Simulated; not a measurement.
# InTe under compression and expansion

```cif
data_structure
_symmetry_space_group_name_H-M 'P 1'
_symmetry_Int_Tables_number 1
_cell_length_a 4.0800
_cell_length_b 4.0800
_cell_length_c 4.0800
_cell_angle_alpha 60.000
_cell_angle_beta 60.000
_cell_angle_gamma 60.000
_cell_volume 48.03
loop_
_atom_site_label
_atom_site_type_symbol
_atom_site_fract_x
_atom_site_fract_y
_atom_site_fract_z
_atom_site_occupancy
In1 In 0.00000 0.00000 0.00000 1
Te1 Te 0.50000 0.50000 0.50000 1
```

The runs use the primitive cell with vectors (0.000, 2.885, 2.885), (2.885, 0.000, 2.885), (2.885, 2.885, 0.000) Å, to which the k mesh refers.

The geometry is COD entry 1537681, unchecked; take it as a test cell.

No spin–orbit coupling, which matters for the heavy atoms here.

Methods: DFT, PBE, all-electron LAPW, scalar-relativistic; DFT, PBE, PAW with the program's default frozen-core files, scalar-relativistic.

For LAPW: a Γ-centred 10×10×10 k mesh, Fermi–Dirac smearing of 0.03 eV, basis error target 0.5 meV/atom, no spin polarisation. PAW takes a cutoff of 420 eV at this cell. The runs share mesh, smearing and spin set-up. Plane-wave (PAW) pressures include the program's estimate of the Pulay term.

The cell above is scaled evenly, with fractional coordinates and shape held.

| V/V(cell) | V (Å³/atom) | P, LAPW (GPa) | P, PAW (GPa) |
| --- | --- | --- | --- |
| 0.9405 | 22.584 | 28.38 | 28.37 |
| 0.9800 | 23.532 | ? | ? |
| 1.0000 | 24.013 | 19.72 | 19.71 |
| 1.0200 | 24.493 | 17.30 | 17.29 |
| 1.0600 | 25.453 | 13.15 | 13.14 |

**Question.** Fill in the row V/V(cell) = 0.9800.

**Answer.** P, LAPW (GPa) = 22.39, P, PAW (GPa) = 22.38.

Timing: 10 timed runs behind this (inputs of 2 atoms) took 3.6 to 19 s of wall time each (median 11 s), on one thread (processor not recorded). The program was a development build.
